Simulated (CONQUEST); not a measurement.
Crystal: GaAs.

```
As Ga
1.0
     3.99777    0.00000    0.00000
     0.00000    3.99777    0.00000
     0.00000    0.00000    5.65370
As Ga
2 2
Cartesian
  0.0330 2.0351 1.4069
  2.0319 0.0362 4.2337
  1.9547 1.9995 2.8805
  3.9535 0.0006 0.0536
```

The cell isn't the ideal one: atoms moved at random, drawn with an rms of 0.05 Å.

Base run:

| Quantity | Value |
| --- | --- |
| Program | CONQUEST 1.3 |
| Functional | PBE |
| Potentials or basis | PseudoDojo NC PBE, DZP, multi-site functions of range 10 bohr, grid cutoff 120 Ha |
| k mesh | 7 × 7 × 5 |
| Occupations | fermi-dirac, width 0.05 eV |
| Spin | no spin polarisation |

Its results: band gap on the k mesh 0.30 eV; pressure 4.4 GPa; largest force 0.936 eV/Å.

Problem. After a change of settings the same cell gave: band gap on the k mesh 0.09 eV; pressure 6.1 GPa; largest force 1.349 eV/Å. Which change was it?
A. potentials or basis from PseudoDojo NC PBE, DZP, multi-site functions of range 10 bohr, grid cutoff 120 Ha to PseudoDojo NC PBE, DZP, multi-site functions of range 12 bohr, grid cutoff 120 Ha
B. potentials or basis from PseudoDojo NC PBE, DZP, multi-site functions of range 10 bohr, grid cutoff 120 Ha to PseudoDojo NC PBE, DZP, multi-site functions of range 5 bohr, grid cutoff 120 Ha
C. potentials or basis from PseudoDojo NC PBE, DZP, multi-site functions of range 10 bohr, grid cutoff 120 Ha to PseudoDojo NC PBE, DZP, multi-site functions of range 3 bohr, grid cutoff 120 Ha
D. potentials or basis from PseudoDojo NC PBE, DZP, multi-site functions of range 10 bohr, grid cutoff 120 Ha to PseudoDojo NC PBE, SZ, grid cutoff 120 Ha

Solution. C.

Caveats: multi-site functions contract the basis, which raises the energy a little and makes forces and stress less exact; an odd mesh through Γ misses points on the zone boundary, where band edges often lie; the basis of atomic orbitals isn't converged, which shifts pressures, moduli and gaps.

Run times: 7 timed runs behind this (PBE single point) took 12 s to 4.2 min of wall time each (median 1.9 min), on one thread of AMD EPYC 9R45 (Zen 5) or Intel Xeon Platinum 8375C (Ice Lake). Launch command: `Conquest`. The hosts were shared, so the times are rough.
